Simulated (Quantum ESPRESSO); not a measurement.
EuSe:

```
Eu Se
1.0
     3.77602    0.00000    0.00000
     0.00000    3.77602    0.00000
     0.00000    0.00000    3.77602
Eu Se
1 1
Direct
  0.00000 0.00000 0.00000
  0.50000 0.50000 0.50000
```

The cell comes from a database or a generator and needn't be the stable form of this composition.

* Program: Quantum ESPRESSO 7.5
* Task: single point
* Functional: PBE
* Potentials or basis: SSSP 1.3 efficiency PBE
* Cutoff: 748 eV
* Density cutoff: 5987 eV
* k mesh: 7 × 7 × 7
* Occupations: fermi-dirac, width 0.05 eV
* Spin: collinear spin, ferromagnetic start
* Starting moments: [7.0, 0.0] μB

On this cell: pressure -2.1 GPa; largest force zero by symmetry; net moment 7.00 μB per cell; site moments Eu +6.85; Se -0.08 μB; band gap on the k mesh none (metal or under the smearing width).

The same run follows on a disturbed copy (atoms moved at random, drawn with an rms of 0.05 Å):

```
CELL_PARAMETERS angstrom
3.77602 0.00000 0.00000
0.00000 3.77602 0.00000
0.00000 0.00000 3.77602
ATOMIC_POSITIONS crystal
Eu 0.00024 0.00254 0.00634
Se 0.51017 0.50357 0.49791
```

Q: What does the disturbed cell give?

A: The energy (extrapolated to zero smearing) moves by +0.5 meV/atom; pressure -2.0 GPa; largest force 0.044 eV/Å; net moment 7.00 μB per cell; site moments Eu +6.84; Se -0.08 μB; band gap on the k mesh none (metal or under the smearing width).

Forces on the atoms (eV/Å):
```
Eu   0.033  0.004 -0.028
Se  -0.033 -0.004  0.028
```

Caveats: spin-orbit coupling is left out, which moves the levels of the heavy elements; a cell with one magnetic atom can't hold antiferromagnetic order, which such compounds often take; without U or exact exchange the f levels are misplaced, which can close gaps and shift moments and volumes.

Run times: of two timed runs behind this (PBE single point; inputs of 2 atoms), the shorter took 2.4 min of wall time and the longer 7.1 min, on one thread of Arm Neoverse V2. Launch command: `OMP_NUM_THREADS=1 pw.x -in pw.in > pw.out`. The hosts were shared, so the times are rough.
